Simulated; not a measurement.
## SrGe3Pt under changes of volume

One of the cells (20.617 Å³/atom); the others are scaled copies at fixed shape and fractional positions:

```xyz
5
Lattice="-2.2566 2.2566 5.0608 2.2566 -2.2566 5.0608 2.2566 2.2566 -5.0608" Properties=species:S:1:pos:R:3 pbc="T T T"
Pt    0.0000    0.0000    6.5447
Sr    0.0000    0.0000    0.0050
Ge    0.0000    0.0000    4.0646
Ge    0.0000    2.2566    2.5877
Ge    2.2566    0.0000    2.5877
```

The cell comes from a database or a generator and needn't be the stable form of this composition.

| Item | Value |
| --- | --- |
| Program | unnamed code |
| Functional | PBE |
| Potentials or basis | built-in PAW |
| Cutoff | 420 eV (not typed: the program's choice for these potentials) |
| k mesh | 8 × 8 × 8 |
| Occupations | fermi-dirac, width 0.05 eV |
| Spin | no spin polarisation |

```tsv
volume (Å³/atom)	energy over the lowest point (meV/atom)	pressure (GPa)	largest force (eV/Å)
19.380	?	?	?
19.792	25.89	6.5	0.272
20.204	12.13	4.3	0.202
20.617	3.69	2.3	0.139
21.029	0.00	0.6	0.083
21.441	0.51	-0.9	0.050
21.854	4.75	-2.3	0.071
```

What does the run at 19.380 Å³/atom give?

Energy over the lowest point 45.64 meV/atom; pressure 9.0 GPa; largest force 0.351 eV/Å.

Worked out: A Birch-Murnaghan fit of order 3 (a polynomial in V^(-2/3)) to the other rows has its minimum at 21.18 Å³/atom with B0 = V·E''(V) = 80 GPa and B' = 5.2 at fixed shape and positions, which overstates the stiffness. It gives 45.66 meV/atom at 19.380 Å³/atom, against the run's 45.64, and -dE/dV = 9.0 GPa, against 9.0.

Energies are extrapolated to zero smearing.

Run times: 7 timed runs behind this (PBE single point; inputs of 5 atoms) took 6 to 8.3 s of wall time each (median 6.2 s), on 2 threads of Intel Xeon Platinum 8581C (Emerald Rapids). Launch command: `dft run input.yaml --threads 2 --pin off --max-ram 5120MiB --backend cpu --events-out ev --progress --plain --runs-dir out`. The hosts were shared with other jobs. The program was a development build.
